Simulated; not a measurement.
A sound run on NiCl2 (R-3m), total moment held at 1 μB (DFT, PBE, PAW with the program's default frozen-core files, scalar-relativistic):

```yaml
crystal:
  lattice:
    - [1.7715, 1.0227760019, 5.7783333333]
    - [-1.7715, 1.0227760019, 5.7783333333]
    - [0.0, -2.0455520037, 5.7783333333]
  atoms:
    - { symbol: Ni, position: [0.0, 0.0, 0.0], spin: 0.767 }
    - { symbol: Cl, position: [0.25, 0.25, 0.25], spin: 0.117 }
    - { symbol: Cl, position: [0.75, 0.75, 0.75], spin: 0.116 }
magnetization:
  spin_polarized: true
  initial_magnetization: 1.0
  spin_locking: { lock_magnetization: hard }
kpoints:
  mp_grid: { grid: [11, 11, 11] }
scf:
  occupations: { method: fermi_dirac, width: 0.08 }
  lower_state_search: "off"
hamiltonian:
  xc: pbe
  pseudopotentials: { kind: paw }
output:
  forces: true
  stress: true
  eigenvalues: true
  write_density: true
  write_potential: true
  elf: true
  volumetric_format: npy
```

It converged in 16 iterations. Site moments (μB): Ni1 0.85, Cl2 0.06, Cl3 0.06. Cell moment 1.00 μB. Pressure -5.50 GPa.

The input is then changed, output keys apart:

```diff
+  initial_density: { chi_scale: 0.0 }
```

Problem. How does the run end?

Solution. The calculation finished and met its thresholds. Free energy -7999.9137 eV against -7999.9137 eV, cell moment 1.00 μB, pressure -5.50 GPa. The change did no harm here: the energy is that of the sound run to 1 meV per atom.
```
Warning: output.stress: scf.convergence.dr2_threshold = 1e-7 eV (the SCF's general default) is looser than the 3e-10 eV advised for a printed stress (1e-10 eV for each atom of the cell: 3). What an SCF threshold leaves in a stress goes as its square root, and in the free energy as the threshold itself, and one threshold admits the most on a small cell: of the crystals measured, under no hybrid fun …
basis.fft_grid_basis auto: the FFT boxes are laid along the combinations [[1, 0, -1], [0, 1, -1], [0, 0, 1]] of the cell's own vectors, 3.543, 3.543 and 6.130 Å long. The dense box has 24×24×45 points. Along the cell's own vectors, as sized, it would have 45×45×45, 3.52 times as many. Of the 6 symmetry operations that the crystal satisfies within crystal.symmetry.tolerance (time reversal apart; of …
Engine: dft
Pseudopotentials: kind: paw
Pseudopotential: Ni, paw, valence charge 18, recommended cutoff 420 eV (normal), Ni.paw
Pseudopotential: Cl, paw, valence charge 7, recommended cutoff 420 eV (normal), Cl.paw
Functional definition: PBE
  parameter kappa = 0.804
  parameter beta = 0.06672455060314922
  exchange = pbe_x(kappa = kappa, mu = beta*pi^2/3)
  correlation = pbe_c(beta = beta)
Crystal: 3 atoms, lattice volume = 62.817 Å³
Basis set: ecut = 420 eV, 1219 PW (Γ), FFT grids on a1−a3, a2−a3, a3, exchange–correlation on 48×48×90 points (8 copies of the dense FFT grid, shifted against one another)
Bands: 21, of which v1, the nominal top of the filled ones, is band 16 counted from 1 (15 counted from 0)
Symmetry: 6 space group operations
Space group: R3m (ITA 160), of the structure as read, at distance tolerance 4.0e-5 Å
[...]
--- Forces (eV/Å), atoms counted from 1 ---
  atom   1  Ni     0.00000000    -0.00000000    -0.00000005
  atom   2  Cl     0.00000000     0.00000000     1.16320876
  atom   3  Cl     0.00000000    -0.00000000    -1.16320870
  max |Σ_I F_I| component: 1.33e-8 eV/Å
--- Stress (GPa, compression-positive) ---
       -5.007551       0.000000      -0.000000
        0.000000      -5.007551      -0.000000
        0.000000      -0.000000      -6.498443
  P = ⅓ Tr σ = -5.5045 GPa (-55.045 kbar)
--- Band table (eV; the first three rows and the last of 292) ---
  k-point 0 ↑: bands = ["-98.1916", "-58.6135", "-58.5758", "-58.5758", "-10.4582", "-9.6313", "-0.1557", "1.6734", "1.6734", "3.4278", "3.4278", "3.4931", "3.6557", "3.6557", "3.9081", "4.8938", "4.8938", "8.8604", "11.0506", "14.0943", "14.0943"]
  k-point 1 ↑: bands = ["-98.1916", "-58.6134", "-58.5759", "-58.5758", "-10.4065", "-9.6135", "-0.0704", "1.5940", "1.6770", "2.9593", "3.2120", "3.4215", "3.7266", "3.8376", "3.9847", "4.7916", "4.8475", "9.1945", "11.3958", "13.6070", "14.2593"]
  k-point 2 ↑: bands = ["-98.1916", "-58.6134", "-58.5763", "-58.5759", "-10.2613", "-9.5671", "0.1674", "1.3937", "1.6822", "2.1469", "2.9327", "3.1439", "3.7166", "4.0114", "4.0743", "4.6500", "4.7508", "9.9123", "12.0736", "13.0359", "14.6447"]
  k-point 145 ↓: bands = ["-97.1381", "-57.5605", "-57.5603", "-57.5587", "-10.1048", "-9.8117", "0.8761", "1.7925", "2.2793", "2.5239", "3.0278", "3.2313", "4.2498", "4.3049", "4.5003", "5.7632", "5.8820", "10.4230", "11.5825", "14.2255", "14.6666"]
```

Run times: of two timed runs behind this (inputs of 3 atoms), the shorter needed 26 s of wall time and the longer 48 s, on 2 threads of Arm Neoverse V1. Launch command: `dft run input.yaml --threads 2 --pin off --max-ram 6144MiB --backend cpu --events-out ev --progress --plain --runs-dir out`. The hosts were shared, and the program was a development build.
